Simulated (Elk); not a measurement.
## Core levels of TbO2

```
Tb O
1.0
     0.00000    2.73597    2.73597
     2.73597    0.00000    2.73597
     2.73597    2.73597    0.00000
Tb O
1 2
Direct
  0.00000 0.00000 0.00000
  0.75000 0.75000 0.75000
  0.25000 0.25000 0.25000
```

Atoms are numbered in the order listed.

The cell is the one relaxed in the Materials Project (mp-2458), not relaxed further here; entries there can be hypothetical.

Semilocal functionals without a Hubbard term describe localised f shells poorly; where the shell is localised, the real material differs.

Runs of this kind can end on a higher state of the open shell or of the magnetic order, so this needn't be the ground state of the method.

Level of theory: DFT, PBE, all-electron APW+lo, Dirac cores, scalar-relativistic bands in Elk 11.2.3 with local patches.

Sampling and basis: a Γ-centred 9×9×9 k mesh, Fermi–Dirac smearing of 0.0544 eV, R·Kmax = 8 on the mean sphere radius, lmax = 10, spin-polarised from start moments Tb1 up, O2 up, O3 up, ending with a cell moment of 6.97 μB; no run of a second program bears this one out, and levels, gaps and moments can depend on Elk's basis and start.

Levels are Kohn–Sham eigenvalues in eV below the valence-band top. Cores are solved by the Dirac equation on point nuclei, without Breit or QED terms; the bands are scalar-relativistic. These are initial-state values: measured binding energies are usually larger (except deep s levels of the heaviest atoms), while splittings and shifts carry over better.

Tb1 (sphere radius 2.50 bohr, 62.36 e inside): 1s 51806.1, 2s 8583.8, 2p1/2 8156.4, 2p3/2 7409.8, 3s 1905.12, 3p1/2 1719.45, 3p3/2 1565.34, 3d3/2 1245.78, 3d5/2 1212.17, 4s 377.84, 4p1/2 305.05, 4p3/2 270.58, 4d3/2 150.72, 4d5/2 144.46
O2 (sphere radius 1.61 bohr, 7.13 e inside): 1s 504.22

Time and hardware: the Elk run behind this (3 atoms in its input) took 4.3 min (wall time) on one thread (processor not recorded).
